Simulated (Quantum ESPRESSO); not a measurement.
# LaS (Fm-3m) in Quantum ESPRESSO: band structure with SCAN

Aim: the band structure of LaS with SCAN.

Program: Quantum ESPRESSO 7.5. These are calculated values, not measurements. Logs are shortened: lines on timing, memory, paths and dates and some standing lists are left out, and cuts for length are marked.

## Step 1: The structure

It takes space group Fm-3m (No. 225, cubic). The conventional cell has a = 5.854 Å, b = 5.854 Å, c = 5.854 Å, α = 90.00°, β = 90.00°, γ = 90.00°. Around La (site symmetry m-3m) lie 6 S at 2.93 Å. Around S (site symmetry m-3m) lie 6 La at 2.93 Å.

## Step 2: Band structure, SCAN

The input, pw.in:

```
&CONTROL
  calculation = 'scf'
  prefix = 'pwscf'
  outdir = './tmp'
  pseudo_dir = './pseudo'
  tprnfor = .true.
  tstress = .true.
  disk_io = 'low'
/
&SYSTEM
  ibrav = 0
  nat = 2
  ntyp = 2
  ecutwfc = 70
  nbnd = 15
  input_dft = 'scan'
  occupations = 'smearing'
  smearing = 'fd'
  degauss = 0.00367493
  nosym = .true.
/
&ELECTRONS
  conv_thr = 1d-08
  electron_maxstep = 120
  mixing_beta = 0.5
/
ATOMIC_SPECIES
La   138.9055 La_ONCV_PBE-1.2.upf
S     32.0600 S_ONCV_PBE-1.2.upf
CELL_PARAMETERS angstrom
   0.0000000000    2.9270000000    2.9270000000
   2.9270000000    0.0000000000    2.9270000000
   2.9270000000    2.9270000000    0.0000000000
ATOMIC_POSITIONS crystal
La     0.0000000000    0.0000000000    0.0000000000
S      0.5000000000    0.5000000000    0.5000000000
K_POINTS automatic
6 6 6 0 0 0
```

The input, bands.in:

```
&CONTROL
  calculation = 'bands'
  prefix = 'pwscf'
  outdir = './tmp'
  pseudo_dir = './pseudo'
  disk_io = 'low'
  verbosity = 'high'
/
&SYSTEM
  ibrav = 0
  nat = 2
  ntyp = 2
  ecutwfc = 70
  nbnd = 15
  input_dft = 'scan'
  occupations = 'smearing'
  smearing = 'fd'
  degauss = 0.00367493
  nosym = .true.
/
&ELECTRONS
  conv_thr = 1d-08
  electron_maxstep = 120
  mixing_beta = 0.5
  diago_full_acc = .true.
  startingwfc = 'random'
/
ATOMIC_SPECIES
La   138.9055 La_ONCV_PBE-1.2.upf
S     32.0600 S_ONCV_PBE-1.2.upf
CELL_PARAMETERS angstrom
   0.0000000000    2.9270000000    2.9270000000
   2.9270000000    0.0000000000    2.9270000000
   2.9270000000    2.9270000000    0.0000000000
ATOMIC_POSITIONS crystal
La     0.0000000000    0.0000000000    0.0000000000
S      0.5000000000    0.5000000000    0.5000000000
K_POINTS crystal
60
 0.0000000000  0.0000000000  0.0000000000 1
 0.0625000000  0.0000000000  0.0625000000 1
 0.1250000000  0.0000000000  0.1250000000 1
 0.1875000000  0.0000000000  0.1875000000 1
 0.2500000000  0.0000000000  0.2500000000 1
 0.3125000000  0.0000000000  0.3125000000 1
 0.3750000000  0.0000000000  0.3750000000 1
 0.4375000000  0.0000000000  0.4375000000 1
 0.5000000000  0.0000000000  0.5000000000 1
 0.5000000000  0.0625000000  0.5625000000 1
 0.5000000000  0.1250000000  0.6250000000 1
 0.5000000000  0.1875000000  0.6875000000 1
 0.5000000000  0.2500000000  0.7500000000 1
 0.4375000000  0.3125000000  0.7500000000 1
 0.3750000000  0.3750000000  0.7500000000 1
 0.3375000000  0.3375000000  0.6750000000 1
 0.3000000000  0.3000000000  0.6000000000 1
 0.2625000000  0.2625000000  0.5250000000 1
 0.2250000000  0.2250000000  0.4500000000 1
 0.1875000000  0.1875000000  0.3750000000 1
 0.1500000000  0.1500000000  0.3000000000 1
 0.1125000000  0.1125000000  0.2250000000 1
 0.0750000000  0.0750000000  0.1500000000 1
 0.0375000000  0.0375000000  0.0750000000 1
 0.0000000000  0.0000000000  0.0000000000 1
 0.0625000000  0.0625000000  0.0625000000 1
 0.1250000000  0.1250000000  0.1250000000 1
 0.1875000000  0.1875000000  0.1875000000 1
 0.2500000000  0.2500000000  0.2500000000 1
 0.3125000000  0.3125000000  0.3125000000 1
 0.3750000000  0.3750000000  0.3750000000 1
 0.4375000000  0.4375000000  0.4375000000 1
 0.5000000000  0.5000000000  0.5000000000 1
 0.5250000000  0.4500000000  0.5250000000 1
 0.5500000000  0.4000000000  0.5500000000 1
 0.5750000000  0.3500000000  0.5750000000 1
 0.6000000000  0.3000000000  0.6000000000 1
 0.6250000000  0.2500000000  0.6250000000 1
 0.5833333333  0.2500000000  0.6666666667 1
 0.5416666667  0.2500000000  0.7083333333 1
 0.5000000000  0.2500000000  0.7500000000 1
 0.5000000000  0.2857142857  0.7142857143 1
 0.5000000000  0.3214285714  0.6785714286 1
 0.5000000000  0.3571428571  0.6428571429 1
 0.5000000000  0.3928571429  0.6071428571 1
 0.5000000000  0.4285714286  0.5714285714 1
 0.5000000000  0.4642857143  0.5357142857 1
 0.5000000000  0.5000000000  0.5000000000 1
 0.4821428571  0.4821428571  0.5357142857 1
 0.4642857143  0.4642857143  0.5714285714 1
 0.4464285714  0.4464285714  0.6071428571 1
 0.4285714286  0.4285714286  0.6428571429 1
 0.4107142857  0.4107142857  0.6785714286 1
 0.3928571429  0.3928571429  0.7142857143 1
 0.3750000000  0.3750000000  0.7500000000 1
 0.6250000000  0.2500000000  0.6250000000 1
 0.5937500000  0.1875000000  0.5937500000 1
 0.5625000000  0.1250000000  0.5625000000 1
 0.5312500000  0.0625000000  0.5312500000 1
 0.5000000000  0.0000000000  0.5000000000 1
```

Potentials or basis: SG15 PBE 1.2.

Run with:

```sh
> OMP_NUM_THREADS=1 pw.x -in pw.in > pw.out
> OMP_NUM_THREADS=1 pw.x -in bands.in > bands.out
```

pw.out:

```text
This program is part of the open-source Quantum ESPRESSO suite
     for quantum simulation of materials; please cite
         "P. Giannozzi et al., J. Phys.:Condens. Matter 21 395502 (2009);
         "P. Giannozzi et al., J. Phys.:Condens. Matter 29 465901 (2017);
         "P. Giannozzi et al., J. Chem. Phys. 152 154105 (2020);
     in publications or presentations arising from this work. More details at

     IMPORTANT: XC functional enforced from input :
     Exchange-correlation= SCAN
                           (   0   0   0   0   0 263 267)
     Any further DFT definition will be discarded
     Please, verify this is what you really want

     G-vector sticks info
     --------------------
     sticks:   dense  smooth     PW     G-vecs:    dense   smooth      PW
     Sum        1177    1177    361                26717    26717    4477

     Using Slab Decomposition

     bravais-lattice index     =            0
     lattice parameter (alat)  =       7.8223  a.u.
     unit-cell volume          =     338.4502 (a.u.)^3
     number of atoms/cell      =            2
     number of atomic types    =            2
     number of electrons       =        17.00
     number of Kohn-Sham states=           15
     kinetic-energy cutoff     =      70.0000  Ry
     charge density cutoff     =     280.0000  Ry
     scf convergence threshold =      1.0E-08
     mixing beta               =       0.5000
     number of iterations used =            8  plain     mixing
     Exchange-correlation= SCAN
                           (   0   0   0   0   0 263 267)

     celldm(1)=   7.822338  celldm(2)=   0.000000  celldm(3)=   0.000000
     celldm(4)=   0.000000  celldm(5)=   0.000000  celldm(6)=   0.000000

     crystal axes: (cart. coord. in units of alat)
               a(1) = (   0.000000   0.707107   0.707107 )
               a(2) = (   0.707107   0.000000   0.707107 )
               a(3) = (   0.707107   0.707107   0.000000 )

     reciprocal axes: (cart. coord. in units 2 pi/alat)
               b(1) = ( -0.707107  0.707107  0.707107 )
               b(2) = (  0.707107 -0.707107  0.707107 )
               b(3) = (  0.707107  0.707107 -0.707107 )

     PseudoPot. # 1 for La read from file:
     La_ONCV_PBE-1.2.upf
     Pseudo is Norm-conserving, Zval = 11.0
     Generated using ONCVPSP code by D. R. Hamann
     Using radial grid of  602 points,  8 beta functions with:
                l(1) =   0
                l(2) =   0
                l(3) =   1
                l(4) =   1
                l(5) =   2
                l(6) =   2
                l(7) =   3
                l(8) =   3

     PseudoPot. # 2 for S  read from file:
     S_ONCV_PBE-1.2.upf
     Pseudo is Norm-conserving, Zval =  6.0
     Generated using ONCVPSP code by D. R. Hamann
     Using radial grid of  602 points,  4 beta functions with:
                l(1) =   0
                l(2) =   0
                l(3) =   1
                l(4) =   1

     atomic species   valence    mass     pseudopotential
     La               11.00   138.90550     La( 1.00)
     S                 6.00    32.06000     S ( 1.00)

     No symmetry found

   Cartesian axes

     site n.     atom                  positions (alat units)
         1        La     tau(   1) = (   0.0000000   0.0000000   0.0000000  )
         2        S      tau(   2) = (   0.7071068   0.7071068   0.7071068  )

     number of k points=   112  Fermi-Dirac smearing, width (Ry)=  0.0037

     Number of k-points >= 100: set verbosity='high' to print them.

     Dense  grid:    26717 G-vectors     FFT dimensions: (  45,  45,  45)

     WARNING: libxc functional with ID  263 depends
      on external parameters: check the user_guide of
      QE if you need to modify them or to check their
      default values.

     Initial potential from superposition of free atoms

     starting charge      16.6890, renormalised to      17.0000
     Starting wfcs are random

     Self-consistent Calculation

     iteration #  1     ecut=    70.00 Ry     beta= 0.50
     Davidson diagonalization with overlap
     ethr =  1.00E-02,  avg # of iterations = 12.4

     total energy              =     -84.62505098 Ry
     estimated scf accuracy    <       0.74107525 Ry

     iteration #  2     ecut=    70.00 Ry     beta= 0.50
     Davidson diagonalization with overlap
     ethr =  4.36E-03,  avg # of iterations =  1.0

     total energy              =     -84.70354618 Ry
     estimated scf accuracy    <       0.14116409 Ry

     iteration #  3     ecut=    70.00 Ry     beta= 0.50
     Davidson diagonalization with overlap
     ethr =  8.30E-04,  avg # of iterations =  1.9

     total energy              =     -84.71355455 Ry
     estimated scf accuracy    <       0.01254197 Ry

     iteration #  4     ecut=    70.00 Ry     beta= 0.50
     Davidson diagonalization with overlap
     ethr =  7.38E-05,  avg # of iterations = 10.4

     total energy              =     -84.72080212 Ry
     estimated scf accuracy    <       0.00083190 Ry

     iteration #  5     ecut=    70.00 Ry     beta= 0.50
     Davidson diagonalization with overlap
     c_bands:  1 eigenvalues not converged
     c_bands:  1 eigenvalues not converged
     c_bands:  2 eigenvalues not converged
     c_bands:  2 eigenvalues not converged
     c_bands:  2 eigenvalues not converged
     c_bands:  2 eigenvalues not converged
[... 65 lines left out ...]
     c_bands:  2 eigenvalues not converged
     c_bands:  1 eigenvalues not converged
     ethr =  4.89E-06,  avg # of iterations = 17.4

     total energy              =     -84.72112494 Ry
     estimated scf accuracy    <       0.00019957 Ry

     iteration #  6     ecut=    70.00 Ry     beta= 0.50
     Davidson diagonalization with overlap
     c_bands:  1 eigenvalues not converged
     c_bands:  1 eigenvalues not converged
     c_bands:  2 eigenvalues not converged
     c_bands:  2 eigenvalues not converged
     c_bands:  1 eigenvalues not converged
     c_bands:  1 eigenvalues not converged
[... 39 lines left out ...]
     c_bands:  1 eigenvalues not converged
     c_bands:  1 eigenvalues not converged
     ethr =  1.17E-06,  avg # of iterations = 12.7

     total energy              =     -84.72113337 Ry
     estimated scf accuracy    <       0.00002361 Ry

     iteration #  7     ecut=    70.00 Ry     beta= 0.50
     Davidson diagonalization with overlap
     c_bands:  1 eigenvalues not converged
     c_bands:  2 eigenvalues not converged
     c_bands:  1 eigenvalues not converged
     c_bands:  1 eigenvalues not converged
     c_bands:  1 eigenvalues not converged
     c_bands:  1 eigenvalues not converged
     ethr =  1.39E-07,  avg # of iterations =  6.2

     total energy              =     -84.72113630 Ry
     estimated scf accuracy    <       0.00000308 Ry

     iteration #  8     ecut=    70.00 Ry     beta= 0.50
     Davidson diagonalization with overlap
     c_bands:  2 eigenvalues not converged
     c_bands:  1 eigenvalues not converged
     c_bands:  1 eigenvalues not converged
     c_bands:  1 eigenvalues not converged
     c_bands:  1 eigenvalues not converged
     ethr =  1.81E-08,  avg # of iterations =  5.0

     total energy              =     -84.72113746 Ry
     estimated scf accuracy    <       0.00000004 Ry

     iteration #  9     ecut=    70.00 Ry     beta= 0.50
     Davidson diagonalization with overlap
     c_bands:  1 eigenvalues not converged
     c_bands:  2 eigenvalues not converged
     c_bands:  1 eigenvalues not converged
     c_bands:  1 eigenvalues not converged
     c_bands:  1 eigenvalues not converged
     ethr =  2.29E-10,  avg # of iterations =  7.2

     total energy              =     -84.72113759 Ry
     estimated scf accuracy    <       0.00000001 Ry

     iteration # 10     ecut=    70.00 Ry     beta= 0.50
     Davidson diagonalization with overlap
     ethr =  8.42E-11,  avg # of iterations =  2.7

     End of self-consistent calculation

     Number of k-points >= 100: set verbosity='high' to print the bands.

     the Fermi energy is    12.2731 ev

!    total energy              =     -84.72113759 Ry
     estimated scf accuracy    <          2.2E-09 Ry
     smearing contrib. (-TS)   =      -0.00042090 Ry
     internal energy E=F+TS    =     -84.72071669 Ry

     The total energy is F=E-TS. E is the sum of the following terms:
     one-electron contribution =      -2.29225695 Ry
     hartree contribution      =       9.01807911 Ry
     xc contribution           =     -13.37454208 Ry
     ewald contribution        =     -78.07199678 Ry

     convergence has been achieved in  10 iterations

     Forces acting on atoms (cartesian axes, Ry/au):

     atom    1 type  1   force =    -0.00000052    0.00000016    0.00000024
     atom    2 type  2   force =     0.00000052   -0.00000016   -0.00000024

     Total force =     0.000001     Total SCF correction =     0.000005
     SCF correction compared to forces is large: reduce conv_thr to get better values

     Computing stress (Cartesian axis) and pressure

          total   stress  (Ry/bohr**3)                   (kbar)     P=       15.14
   0.00010291  -0.00000001   0.00000001           15.14       -0.00        0.00
  -0.00000001   0.00010294  -0.00000001           -0.00       15.14       -0.00
   0.00000001  -0.00000001   0.00010291            0.00       -0.00       15.14

=------------------------------------------------------------------------------=
   JOB DONE.
=------------------------------------------------------------------------------=
```

Run time: 14 min. Hardware: 1 thread of Arm Neoverse V2, shared host; peak memory 0.16 GiB.

Results:

| Quantity | Value |
| --- | --- |
| Free energy | -1152.6898 eV |
| Pressure | 1.5 GPa |
| Band gap on the k mesh | none (metal or under the smearing width) |

Levels at the corners of the path, in eV from the Fermi level:
```csv
point,band 6,band 7,band 8,band 9,band 10,band 11,band 12,band 13
Γ,-3.89,-3.89,-3.89,-0.12,-0.12,-0.12,0.93,0.93
X,-4.43,-3.99,-3.99,-2.24,2.28,3.76,4.22,4.22
W,-5.43,-4.48,-4.48,0.49,0.49,3.30,3.70,4.24
K,-5.14,-4.73,-4.50,-0.72,2.50,3.06,3.66,3.86
Γ,-3.89,-3.89,-3.89,-0.12,-0.12,-0.12,0.93,0.93
L,-6.48,-5.47,-5.47,2.08,2.54,2.95,2.95,3.76
U,-5.14,-4.73,-4.50,-0.72,2.50,3.06,3.66,3.86
W,-5.43,-4.48,-4.48,0.49,0.49,3.30,3.70,4.24
L,-6.48,-5.47,-5.47,2.08,2.54,2.95,2.95,3.76
K,-5.14,-4.73,-4.50,-0.72,2.50,3.06,3.66,3.86
U,-5.14,-4.73,-4.50,-0.72,2.50,3.06,3.66,3.86
X,-4.43,-3.99,-3.99,-2.24,2.28,3.76,4.22,4.22
```

Caveat: the k mesh is coarse; the potentials were made for another functional, which shifts forces and pressure; some levels on the path didn't converge; spin-orbit coupling is left out, which moves the levels of the heavy elements.
